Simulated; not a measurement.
CuCl2:

```
CELL_PARAMETERS angstrom
4.52065 0.00000 0.00000
0.00000 4.52065 0.00000
0.00000 0.00000 4.31771
ATOMIC_POSITIONS crystal
Cu 0.00000 0.00000 0.00000
Cl 0.00000 0.50000 0.00000
Cl 0.50000 0.00000 0.00000
```

Measurements of this composition are mostly on another form, of space group No. 12.

- Program: an electronic-structure code
- Task: single point
- Functional: PBEsol
- Potentials or basis: built-in PAW
- Cutoff: 420 eV (not typed: the program's choice for these potentials)
- k mesh: 6 × 6 × 6
- Occupations: fermi-dirac, width 0.05 eV
- Spin: no spin polarisation

On this cell: pressure -1.6 GPa; largest force under 0.003 eV/Å; band gap on the k mesh none (metal or under the smearing width).

The same run follows on a disturbed copy (atoms moved at random, drawn with an rms of 0.05 Å):

```
Cu Cl
1.0
     4.52065    0.00000    0.00000
     0.00000    4.52065    0.00000
     0.00000    0.00000    4.31771
Cu Cl
1 2
Direct
  0.99117 0.00023 0.01058
  0.00868 0.50005 0.00002
  0.50741 0.00761 0.00082
```

What does the disturbed cell give?

The energy (extrapolated to zero smearing) moves by +5.2 meV/atom; pressure -1.5 GPa; largest force 0.529 eV/Å; band gap on the k mesh none (metal or under the smearing width).

Forces in eV/Å, atoms in the order of the input:
```
Cu   0.453 -0.043  0.022
Cl   0.076  0.058 -0.011
Cl  -0.529 -0.015 -0.011
```

Stress tensor (GPa, compression positive):
```
-1.92 -0.02  0.03
-0.02 -2.55  0.00
 0.03  0.00  0.06
```

Caveats: an odd number of electrons without spin polarisation forces a metal; a magnetic or distorted state may lie lower; the run has no spin polarisation; semilocal functionals often make such compounds metallic where correlation or magnetic order opens a gap, which also shifts bond lengths; the PAW data sets come from PBE, with cores solved anew for the run's functional, which leaves a small shift of forces and pressure; this functional lacks dispersion, which binds the layers, so the pressure and a relaxed spacing across them are unreliable (some runs).

Of two timed runs behind this (PBEsol single point; inputs of 3 atoms), the shorter took 3.7 s of wall time and the longer 11 s, on one thread of Intel Xeon at 2.3 GHz. Launch command: `dft run input.yaml --threads 1 --pin off --max-ram 3584MiB --backend cpu --events-out ev --progress --plain --runs-dir out`. The hosts were shared, and the program was a development build.
